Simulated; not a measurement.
## Strain response of ZnNi

Level of theory: DFT PBE, scalar-relativistic, plane waves, PAW. Run with 420 eV cutoff, 16×16×12 k-mesh, Gaussian smearing of 0.10 eV, no spin polarisation.

Starting point, cell and atoms relaxed:

```
CELL_PARAMETERS angstrom
2.71344 0.00000 0.00000
0.00000 2.71344 0.00000
0.00000 0.00000 3.27957
ATOMIC_POSITIONS crystal
Zn 0.50000 0.50000 0.50000
Ni 0.00000 0.00000 0.00000
```

Deformation: biaxial strain in the a-b plane, with the length and tilt of c and the atoms relaxed, all within the symmetry that the strain leaves. Energies are extrapolated to zero smearing.

Question: Give the structure at -2.0 %.

Answer:
```
CELL_PARAMETERS angstrom
2.65917 0.00000 0.00000
0.00000 2.65917 0.00000
0.00000 0.00000 3.38282
ATOMIC_POSITIONS crystal
Zn 0.50000 0.50000 0.50000
Ni 0.00000 0.00000 0.00000
```
Space group P4/mmm (123), 3.2 meV/atom over the relaxed crystal.

Wall-clock times with 2 atoms in the input, where recorded: PBE single point, 7.3 s; PBE cell relaxation (6 runs), 17 to 23 s each. They ran on one thread (processor not recorded). Each time covers all that its run computed. The program was a development build.
